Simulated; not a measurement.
All cells below were computed with r2SCAN (plane-wave PAW, no spin polarisation, atoms fixed as given).

Problem. Rank them by the largest force on an atom, smallest first.
A.
LuBi2ClO4 (500 eV, 7×7×3 mesh on the cell that ran, as a rule the primitive one, fermi-dirac 0.1 eV)
```
Lu Bi O Cl
1.0
     3.84914    0.00000    0.00000
     0.00000    3.84914    0.00000
     0.00000    0.00000    9.13980
Lu Bi O Cl
1 2 4 1
Direct
  0.00000 0.00000 0.00000
  0.50000 0.50000 0.72930
  0.50000 0.50000 0.27070
  0.50000 0.00000 0.85400
  0.00000 0.50000 0.85400
  0.50000 0.00000 0.14600
  0.00000 0.50000 0.14600
  0.00000 0.00000 0.50000
```
B.
CaHI (500 eV, 6×6×3 mesh on the cell that ran, as a rule the primitive one, fermi-dirac 0.1 eV)
Space group P4/nmm:1 (No. 129). a = 4.071 Å, b = 4.071 Å, c = 8.940 Å, α = 90.00°, β = 90.00°, γ = 90.00°
```csv
atom,site,symmetry,x,y,z
Ca,2c,4mm,0.0000,0.5000,0.1600
H,2a,-4m2,0.0000,0.0000,0.0000
I,2c,4mm,0.0000,0.5000,0.6750
```
C.
HfPt (500 eV, 10×10×10 mesh on the cell that ran, as a rule the primitive one, cold 0.184 eV)
Space group Pm-3m (No. 221). a = 3.256 Å, b = 3.256 Å, c = 3.256 Å, α = 90.00°, β = 90.00°, γ = 90.00°
| atom | site | symmetry | x | y | z |
| --- | --- | --- | --- | --- | --- |
| Pt | 1b | m-3m | 0.5000 | 0.5000 | 0.5000 |
| Hf | 1a | m-3m | 0.0000 | 0.0000 | 0.0000 |

Solution. C (0.00 eV/Å), A (0.29 eV/Å), B (0.92 eV/Å).

Origins: CaHI, a database entry at a rescaled volume; HfPt, a known structure type with other elements, at an estimated volume; LuBi2ClO4, a known structure type with other elements, at an estimated volume. Caveats for one or more cells: wide smearing.

Cost: 3 timed runs behind this (inputs of 2 to 8 atoms) needed 19 to 83 s of wall time each, on one thread (processor not recorded). The program was a development build.
